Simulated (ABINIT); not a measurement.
A run of ABINIT 10.8.3 (patched build) is set up as follows.

run.py

```python
import json, os
import numpy as np
from ase.constraints import FixSymmetry
from ase.optimize import BFGS
from ase.filters import FrechetCellFilter
from ase.units import GPa
from ase.calculators.mixing import SumCalculator
from dftd3.ase import DFTD3
from ase.calculators.abinit import Abinit, AbinitProfile
from ase import Atoms

atoms = Atoms(['Ca', 'Ca', 'Cl', 'Cl', 'F', 'F'],
              cell=[[3.894, 0.0, 0.0], [0.0, 3.894, 0.0], [0.0, 0.0, 6.818]],
              scaled_positions=[[0.0, 0.5, 0.8038], [0.5, 0.0, 0.1962], [0.0, 0.5, 0.3568], [0.5, 0.0, 0.6432], [0.5, 0.5, 0.0], [0.0, 0.0, 0.0]],
              pbc=True)

profile = AbinitProfile(command='mpirun --bind-to none -np 4 abinit', pp_paths=[os.path.abspath('pseudos')])
params = dict(
    pps='pawxml', xc='PBE',
    chksymtnons=0,
    tolsym=1e-05,
    ecut=680.2847,
    pawecutdg=1278.9352,
    pawxcdev=0,
    kptopt=1,
    ngkpt=[5, 5, 3],
    nshiftk=1,
    shiftk=[0.0, 0.0, 0.0],
    ixc=11,
    nband=29,
    occopt=3,
    tsmear=0.05,
    nstep=100,
    tolvrs=1e-09,
    prtwf=0,
    prtden=0,
    ecutsm=0.5,
)

atoms.calc = SumCalculator([Abinit(profile=profile, directory='run', **params), DFTD3(method='pbe', damping='d3zero')])
atoms.set_constraint(FixSymmetry(atoms, symprec=1e-4))
opt = BFGS(FrechetCellFilter(atoms), trajectory='opt.traj')
converged = opt.run(fmax=0.01, steps=30)
print('converged', converged)
print('cell (A)', np.round(atoms.cell[:], 5).tolist())
energy = atoms.get_potential_energy()
forces = atoms.get_forces()
stress = atoms.get_stress()
print(f'energy {energy:.6f} eV')
print('forces (eV/A)')
print(np.round(forces, 5))
print('stress (GPa, Voigt, tension positive)', np.round(stress / GPa, 4))
json.dump(dict(energy=energy, forces=forces.tolist(), stress=stress.tolist(), cell=atoms.cell.tolist(), frac=atoms.get_scaled_positions(wrap=False).tolist()), open('results.json', 'w'))
```

Potentials or basis: JTH PAW PBE v2.0.

Command:

```bash
$ python run.py
```

(1) Estimate the dispersion energy per atom.

(2) What does it give for the relaxed volume?

Answers

(1) -0.146 eV.

(2) 17.21 Å³/atom.

Caveat: the log and the count of SCF iterations are those of the last ABINIT call alone.

The PBE+D3 cell relaxation behind this (6 atoms in its input) took 99 s of wall time on 4 MPI ranks of Arm Neoverse V2. The host was shared, so the time is rough.
